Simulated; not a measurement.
## ²³Na NMR of the central transition in Na2SO4

Cell: a structure deposited in the COD, ions relaxed with PBE at fixed cell.

```cif
data_Na2SO4
_symmetry_space_group_name_H-M 'Fddd:1'
_symmetry_Int_Tables_number 70
_cell_length_a 5.8680
_cell_length_b 9.8290
_cell_length_c 12.3020
_cell_angle_alpha 90.000
_cell_angle_beta 90.000
_cell_angle_gamma 90.000
loop_
_atom_site_label
_atom_site_type_symbol
_atom_site_symmetry_multiplicity
_atom_site_Wyckoff_symbol
_atom_site_fract_x
_atom_site_fract_y
_atom_site_fract_z
Na Na 16 f 0.2500 0.4347 0.2500
S S 8 b 0.7500 0.7500 0.7500
O O 32 h 0.6028 0.6600 0.8186
```

One atom of each set is listed; the run and its k-mesh use a cell of 14 atoms with edges of 7.87, 6.81, 5.72 Å.

Computed with an electronic-structure code: DFT, PBE, plane waves and PAW, scalar-relativistic, 420 eV cutoff, Γ-centred 5×5×5 k-points, Fermi–Dirac smearing 0.02 eV.

²³Na has I = 3/2 and Q = 104.0 mb (Pyykkö 2018); at 11.7 T its Larmor frequency is ν₀ = 131.8 MHz. Only the quadrupole interaction is simulated: positions count from each site's isotropic chemical shift, and J coupling is left out, as are shift anisotropy and dipolar coupling, which fast spinning averages.

Task: What does the ²³Na spectrum (fast magic-angle spinning) show for each site?

Result: 

```
site         first shell  C_Q (MHz)     η  P_Q (MHz)  δ_QIS (ppm)  breadth (kHz)
  Na  6 O at 2.32–2.52 Å      -2.89  0.56       3.04        -13.3           4.06
```

δ_QIS = −(ν_Q²/30ν₀²)[I(I+1) − 3/4](1 + η²/3) × 10⁶ ppm with ν_Q = 3|C_Q|/[2I(2I−1)]; it falls as 1/B₀² in ppm, and the breadth as 1/B₀ in kHz.

The relaxation (4 steps) took 56 s of wall time (56 s of CPU time) and 0.57 GiB at its peak, on 1 thread of Arm Neoverse V1 (aarch64; 8 cores open to the job, memory cap 2.5 GiB, no GPU), a shared host with a load of 0.7 a core.
